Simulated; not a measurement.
Input for the program (plane-wave DFT, PAW):

```yaml
crystal:
  lattice:
    - [5.12, 0.0, 0.0]
    - [-2.56, 4.4340500674, 0.0]
    - [0.0, 0.0, 4.12]
  atoms:
    - { symbol: Co, position: [0.833, 0.666, 0.25], spin: 0.35 }
    - { symbol: Co, position: [0.167, 0.833, 0.75], spin: 0.35 }
    - { symbol: Co, position: [0.334, 0.167, 0.25], spin: 0.35 }
    - { symbol: Co, position: [0.167, 0.334, 0.75], spin: 0.35 }
    - { symbol: Co, position: [0.833, 0.167, 0.25], spin: 0.35 }
    - { symbol: Co, position: [0.666, 0.833, 0.75], spin: 0.35 }
    - { symbol: W, position: [0.3333333333, 0.6666666667, 0.25] }
    - { symbol: W, position: [0.6666666667, 0.3333333333, 0.75] }
basis:
  ecutwfc: 420
kpoints:
  mp_grid: { grid: [12, 12, 10] }
hamiltonian:
  xc: pbesol
scf:
  occupations: { method: gaussian, width: 0.1 }
output:
  forces: true
  stress: true
  eigenvalues: true
  populations: true
magnetization:
  spin_polarized: true
relax:
  adjacent_minimum: "off"
  f_tol: 0.01
  max_steps: 40
```

Run as
```bash
dft run input.yaml --threads 2 --pin off --max-ram 5120MiB --backend cpu --events-out ev --progress --plain --runs-dir out
```

These are results of DFT PBEsol, scalar-relativistic, plane waves, PAW, not measurements.

Abridged output (final results; tables in files aren't shown):

```
SCF converged after 6 iterations
Magnetization: 1.7822 μB (65.8911 up, 64.1089 down)
Absolute magnetization: 2.7991 μB (∫|ρ↑−ρ↓|, with the PAW one-centre terms)
Spin contamination: 0.0508 ħ² per cell (⟨S²⟩ above its minimum at these occupations)
Per-site moments (μB) at R_I (Å): [(0.37867510, 1.02731439), (0.37867510, 1.02731439), (0.37867510, 1.02731439), (0.37867510, 1.02731439), (0.37867510, 1.02731439), (0.37867510, 1.02731439), (-0.13021370, 1.05558325), (-0.13021370, 1.05558325)]
Free energy (F): -51072.010699 eV
Harris-Foulkes:  -51072.010699 eV  (|F-HF|=5.87e-8)
Internal energy: -51071.987689 eV  (E = F + TS)
E sigma→0 (E₀):  -51071.999194 eV
Entropy (-TS):   -0.023010 eV (-2.876 meV/atom)
Fermi energy:    20.515640 eV
--- Per-component energies (eV) ---
  E_band       = -1489.682807
  E_kinetic    = 3634.624393
  E_local      = -18660.074868  (includes V_loc(G=0)·N_el)
  E_nonlocal   = 2728.468415
  E_hartree    = 7843.526915
  E_xc         = -1481.075416
  E_vxc        = -1709.963162  (∫ρ·V_xc dr)
  E_paw        = -25761.974588  (= ΣΔE_a)
  E_vpaw       = -3169.828178  (= ΣTr[D̂ρ^β])
  E_aug_tail   = 0.000225  (compensation charges beyond the density's cutoff)
  E_ewald      = -19377.056865
  E_core_change = 1.574100  (= ΣΔE_core)
  E_smearing   = -0.023010  (= −TS)
--- Forces (eV/Å), atoms counted from 1 ---
  atom   1  Co     0.00000000     0.00011846     0.00000000
  atom   2  Co    -0.00010259     0.00005923     0.00000000
  atom   3  Co    -0.00010259    -0.00005923     0.00000000
  atom   4  Co     0.00000000    -0.00011846     0.00000000
  atom   5  Co     0.00010259    -0.00005923     0.00000000
  atom   6  Co     0.00010259     0.00005923     0.00000000
  atom   7  W      0.00000000     0.00000000     0.00000000
  atom   8  W      0.00000000     0.00000000     0.00000000
--- Stress (GPa, compression-positive) ---
      -12.574477       0.000000       0.000000
        0.000000     -12.574477       0.000000
        0.000000       0.000000     -14.168774
  P = ⅓ Tr σ = -13.1059 GPa (-131.059 kbar)
--- Band table (eV; the first three rows and the last of 228) ---
  k-point 0 ↑: bands = ["-74.4011", "-74.3721", "-74.3721", "-74.3678", "-74.3558", "-74.3558", "-53.6334", "-53.6298", "-37.9035", "-37.8820", "-37.8700", "-37.8700", "-37.8472", "-37.8472", "-37.8370", "-37.8299", "-37.8299", "-37.8092", "-37.7401", "-37.7303", "-37.7303", "-37.6983", "-37.6904", "-37.6904", "-37.6858", "-37.6858", "-17.8891", "-17.8891", "-17.8462", "-17.8462", "-17.8375", "-17.7958", "11.1935", "15.0938", "15.5552", "15.5552", "15.6368", "15.6368", "15.8944", "15.8944", "16.0930", "16.0987", "16.8312", "18.0682", "18.2349", "18.4853", "18.4853", "18.5512", "18.5512", "18.5745", "18.5745", "18.6346", "18.6346", "18.7156", "18.9499", "19.0019", "19.0019", "19.0131", "19.01 ...
  k-point 1 ↑: bands = ["-74.4002", "-74.3717", "-74.3717", "-74.3686", "-74.3562", "-74.3562", "-53.6333", "-53.6299", "-37.9006", "-37.8819", "-37.8775", "-37.8775", "-37.8511", "-37.8511", "-37.8359", "-37.8193", "-37.8193", "-37.8075", "-37.7418", "-37.7293", "-37.7293", "-37.7023", "-37.6904", "-37.6904", "-37.6860", "-37.6860", "-17.8878", "-17.8878", "-17.8470", "-17.8470", "-17.8375", "-17.7979", "11.3046", "15.0835", "15.3135", "15.3135", "15.6435", "15.6435", "16.0261", "16.1404", "16.2264", "16.2264", "16.9824", "17.7981", "17.8736", "17.8736", "18.2785", "18.5470", "18.5470", "18.6165", "18.6307", "18.6307", "18.9388", "18.9388", "18.9916", "18.9916", "19.2976", "19.2976", "19.36 ...
  k-point 2 ↑: bands = ["-74.3979", "-74.3710", "-74.3705", "-74.3705", "-74.3574", "-74.3574", "-53.6331", "-53.6301", "-37.8935", "-37.8890", "-37.8890", "-37.8817", "-37.8612", "-37.8612", "-37.8316", "-37.8026", "-37.7989", "-37.7989", "-37.7467", "-37.7277", "-37.7277", "-37.7138", "-37.6903", "-37.6903", "-37.6866", "-37.6866", "-17.8842", "-17.8842", "-17.8494", "-17.8494", "-17.8373", "-17.8038", "11.6311", "15.0190", "15.0717", "15.0717", "15.6349", "15.6349", "15.9128", "16.2666", "16.7032", "16.7032", "17.2820", "17.3399", "17.3399", "17.3736", "18.4073", "18.4951", "18.4951", "18.5032", "18.7810", "18.7810", "18.8730", "18.8730", "18.9733", "18.9733", "19.3383", "19.6508", "19.65 ...
  k-point 113 ↓: bands = ["-73.9168", "-73.9168", "-73.9099", "-73.9099", "-73.9029", "-73.9029", "-53.7004", "-53.7004", "-37.4370", "-37.4370", "-37.4282", "-37.4282", "-37.3966", "-37.3966", "-37.3477", "-37.3477", "-37.3047", "-37.3047", "-37.3045", "-37.3045", "-37.2969", "-37.2969", "-37.2877", "-37.2877", "-37.2410", "-37.2410", "-17.9803", "-17.9803", "-17.9675", "-17.9675", "-17.9036", "-17.9036", "15.1036", "15.1036", "15.4415", "15.4415", "15.9599", "15.9599", "16.9954", "16.9954", "17.2340", "17.2340", "17.7430", "17.7430", "17.8056", "17.8056", "17.9406", "17.9406", "18.2487", "18.2487", "18.4159", "18.4159", "18.4474", "18.4474", "18.6372", "18.6372", "19.6337", "19.6337", "19. ...
--- Relaxed structure (5 steps of the walk, 5 accepted, 0 SCFs on fresh bases) ---
  F+E_penalty+E_count = -51072.01069937 eV   max|allowed force component| = 1.185e-4 eV/Å
  atoms:
    - { symbol: Co, position: [0.83786073, 0.67572146, 0.25] }
    - { symbol: Co, position: [0.16213926, 0.83786073, 0.75] }
    - { symbol: Co, position: [0.32427853, 0.16213926, 0.25] }
    - { symbol: Co, position: [0.16213926, 0.32427853, 0.75] }
    - { symbol: Co, position: [0.83786073, 0.16213926, 0.25] }
    - { symbol: Co, position: [0.67572146, 0.83786073, 0.75] }
    - { symbol: W, position: [0.33333333, 0.66666666, 0.25] }
    - { symbol: W, position: [0.66666666, 0.33333333, 0.75] }
--- Löwdin populations: 8 sites ---
  site symbol q [e]    m [muB]
     0     Co     16.7694     0.3812
     1     Co     16.7694     0.3812
     2     Co     16.7694     0.3812
     3     Co     16.7694     0.3812
     4     Co     16.7694     0.3812
     5     Co     16.7694     0.3812
     6      W     13.9312    -0.2067
     7      W     13.9312    -0.2067
  spilling = 0.011700 (of n_electrons = 130.000000)
```

The relaxation met its thresholds.

Time: 2.1 min on 2 threads of AMD EPYC 9R45 96-Core Processor (Zen 5), with other jobs on the host, peak memory 1.4 GiB.

Spin-orbit coupling is left out, which matters for the bands of heavy elements.